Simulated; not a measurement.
H:

```
H
1.0
     2.64964    0.00000    0.00000
     0.00000    2.64964    0.00000
     0.00000    0.00000    0.98049
H
1
Cartesian
  0.0000 0.0000 0.4902
```

Below is the output of the program for this cell. Logs are shortened: lines on timing, memory, paths and dates and some standing lists are left out, and cuts for length are marked.

```text
Warning: RAYON_NUM_THREADS=2 ignored (pool sized by the plan → 2); use --threads N
Engine: dft, aarch64-unknown-linux-gnu
Pseudopotentials: kind: paw
Pseudopotential: H, paw, valence charge 1, recommended cutoff 420 eV (normal), H.paw
Functional definition: PBE
  parameter kappa = 0.804
  parameter beta = 0.06672455060314922
  exchange = pbe_x(kappa = kappa, mu = beta*pi^2/3)
  correlation = pbe_c(beta = beta)
Crystal: 1 atoms, lattice volume = 6.884 Å³
Basis set: ecut = 420 eV, 135 PW (Γ), exchange–correlation on 36×36×16 points (8 copies of the dense FFT grid, shifted against one another)
Bands: 5, of which v1, the nominal top of the filled ones, is band 1 counted from 1 (0 counted from 0)
Symmetry: 16 space group operations
Space group: P4/mmm (ITA 123), of the structure as read, at distance tolerance 1.9e-5 Å
k-points: 294 of 2600
Non-local potential: H, projectors of the file, l = 0: 2, l = 1: 1
PAW form: soft (Blöchl's): semilocal exchange-correlation on the pseudo side does not see the compensation charge
PAW one-centre angular grid: H, 110 points (default); XC on 64 Gauss nodes
Initial density: superposition of atomic densities (neutral atoms: chi_scale 0, normalization atom), corrected by the library's trained network
Initial wavefunctions: pseudopotential atomic-orbital guess
Functional: x = pbe(κ = 0.804, μ = 0.2195149727645171), c = pbe(β = 0.06672455060314922)
SCF iter   1: F=—  HF=-15.502892 eV  |F-HF|=—  |Δ(HF+E_count)|=         —  Δρ=8.24e-3  dr2=4.94e-3  ethr=1.77e-3  ⟨swp⟩=5.1  Hψ=14391  notcnv=0
preconditioner: auto → none  [insulator: Δε(μ)=0.439 eV  Ē_g=31.916 eV  σ=0.050 eV  W_gap=0.98  n_scr=0 (ndim 8)  ℏωp=14.2 eV  f_vac=0.000  D(μ)=0.00/eV (n_scr^D=0)  ε∞_Penn≈1.2]
SCF iter   2: F=—  HF=-15.502726 eV  |F-HF|=—  |Δ(HF+E_count)|=   1.66e-4  Δρ=3.62e-3  dr2=9.99e-4  ethr=4.94e-4  ⟨swp⟩=2.0  Hψ=4900  notcnv=0
SCF iter   3: F=—  HF=-15.502925 eV  |F-HF|=—  |Δ(HF+E_count)|=   1.99e-4  Δρ=2.88e-4  dr2=2.38e-6  ethr=9.99e-5  ⟨swp⟩=2.3  Hψ=3967  notcnv=0
SCF iter   4: F=—  HF=-15.502900 eV  |F-HF|=—  |Δ(HF+E_count)|=   2.55e-5  Δρ=4.14e-5  dr2=1.09e-7  ethr=2.38e-7  ⟨swp⟩=1.6  Hψ=2895  notcnv=0
iter 5 did not close the SCF: its close was put off for the readings that it lacked (scf_convergence_deferred on its scf_iter line)
SCF iter   5: F=-15.502900 eV  HF=-15.502900 eV  |F-HF|=9.81e-10  |Δ(HF+E_count)|=   2.13e-8  Δρ=3.18e-6  dr2=4.82e-10  ethr=1.09e-8  ⟨swp⟩=1.0  Hψ=2651  notcnv=0
SCF iter   6: F=-15.502900 eV  HF=-15.502900 eV  |F-HF|=2.39e-12  |Δ(HF+E_count)|=   1.20e-9  Δρ=2.26e-7  dr2=3.80e-12  ethr=4.82e-11  ⟨swp⟩=2.2  Hψ=5916  notcnv=0
SCF 1 converged in 6 iterations: F = -15.502900 eV  dr2 = 3.80e-12
[... 174 lines left out ...]
SCF 17 converged in 5 iterations: F = -15.522469 eV  dr2 = 9.74e-12
relax step  17: F+E_penalty+E_count = -15.52246851 eV  Δ(F+E_penalty+E_count) = -4.753e-4 eV  max|allowed force component| = 0.000e0 eV/Å  Δτ_max = 0.0000 Å  P = -0.000 GPa  Ω = 11.489 Å³  stress off target by 2.04e-2 GPa  SCF on the basis re-selected at this cell (its energy is not comparable with the rows above)  (5 SCF iters)
basis re-selected at this cell: Δ(F+E_penalty+E_count) = -4.753e-4 eV, ΔP = +0.000 GPa vs the last step (what re-selecting the basis moved, of the pressure what is left beyond the Pulay correction that the steps carried, after the strain that the cell walked since its last selection, with what the two solves' SCF thresholds leave and, on support functions, any second-order correction that the steps lacked; it is no measure of the basis error at this ecutwfc). This SCF's stress stands 2.04e-2 GPa from its target on what of the cell is left free (relax.cell.stress_tol is 5.00e-2 GPa) and its largest allowed force component is 0.00e0 eV/Å (relax.f_tol is 1.00e-2 eV/Å): within both
SCF converged after 5 iterations
Free energy (F): -15.522469 eV
Harris-Foulkes:  -15.522469 eV  (|F-HF|=1.13e-10)
Internal energy: -15.522469 eV  (E = F + TS)
E sigma→0 (E₀):  -15.522469 eV
Fermi energy:    -2.317864 eV
--- Per-component energies (eV) ---
  E_band       = -8.739843
  E_kinetic    = 13.193021
  E_local      = -24.990701  (includes V_loc(G=0)·N_el)
  E_nonlocal   = 1.500078
  E_hartree    = 6.733767
  E_xc         = -8.769518
  E_vxc        = -11.306209  (∫ρ·V_xc dr)
  E_paw        = -0.485272  (= ΣΔE_a)
  E_vpaw       = -0.602460  (= ΣTr[D̂ρ^β])
  E_aug_tail   = -0.001118  (compensation charges beyond the density's cutoff)
  E_ewald      = -2.702725
  E_smearing   = -0.000000  (= −TS)
  E_closure    = 0.000000  (closes the sum)
  Σ components = -15.522469   (vs F -15.522469, Δ=0.00e0)
--- Forces (eV/Å), atoms counted from 1 ---
  atom   1  H     -0.00000000     0.00000000     0.00000000
  max |Σ_I F_I| component: 6.50e-31 eV/Å
--- Stress (GPa, compression-positive) ---
        0.009946      -0.000000      -0.000000
       -0.000000       0.009946      -0.000000
       -0.000000      -0.000000      -0.020449
  P = ⅓ Tr σ = -0.0002 GPa (-0.002 kbar)
--- Band table (eV; the first three rows and the last of 294) ---
  k-point 0: bands = ["-12.2383", "3.2198", "7.6140", "7.6140", "10.3052"]
  k-point 1: bands = ["-12.0114", "3.4478", "7.8427", "7.8427", "10.5339"]
  k-point 2: bands = ["-11.3319", "4.1311", "8.5285", "8.5285", "11.2200"]
  k-point 293: bands = ["22.3144", "31.4656", "41.0360", "41.0360", "41.3152"]
--- Relaxed structure (13 steps of the walk, 13 accepted, 4 SCFs on fresh bases) ---
  F+E_penalty+E_count = -15.52246851 eV   max|allowed force component| = 0.000e0 eV/Å   (the final SCF, on the basis selected at the relaxed cell)
  cell:  # Å, volume = 11.4890 Å³
    - [3.412946043626457, 4.023887333765425e-33, 0.0]
    - [8.04777466753085e-34, 3.412946043626457, 0.0]
    - [0.0, 0.0, 0.9863345874039942]
  atoms:
    - { symbol: H, position: [0.0, 0.0, 0.5000000000000001] }
```

Question: Write the input and the command behind it.

Answer: Relaxation of cell and atoms with PBE, no spin polarisation. The files as run (others can give the same):

input.yaml
```yaml
crystal:
  lattice:
    - [2.6496387389, 0.0, 0.0]
    - [0.0, 2.6496387389, 0.0]
    - [0.0, 0.0, 0.98049292]
  atoms:
    - { symbol: H, position: [0.0, 0.0, 0.5] }
hamiltonian:
  xc: pbe
  pseudopotentials: { kind: paw }
kpoints:
  mp_grid: { grid: [10, 10, 26] }
scf:
  occupations: { method: fermi_dirac, width: 0.05 }
output:
  forces: true
  stress: true
  eigenvalues: true
  write_density: true
  write_potential: true
  elf: true
  volumetric_format: npy
relax:
  f_tol: 0.01
  max_steps: 40
  cell: { stress_tol: 0.05 }
```

Potentials or basis: built-in PAW.
Command:
```sh
$ dft run input.yaml --threads 2 --pin off --max-ram 5632MiB --backend cpu --events-out ev --progress --plain --runs-dir out
```

Caveat: the volume moved by over 15 %; the plane-wave basis is chosen anew once the cell has moved, so the energies of steps on either side of that aren't comparable.

Run time: the PBE cell relaxation behind this took 11 s of wall time on 2 threads of Arm Neoverse V2, with a peak memory of 0.27 GiB. The host was shared, so the time is rough. The program was a development build.
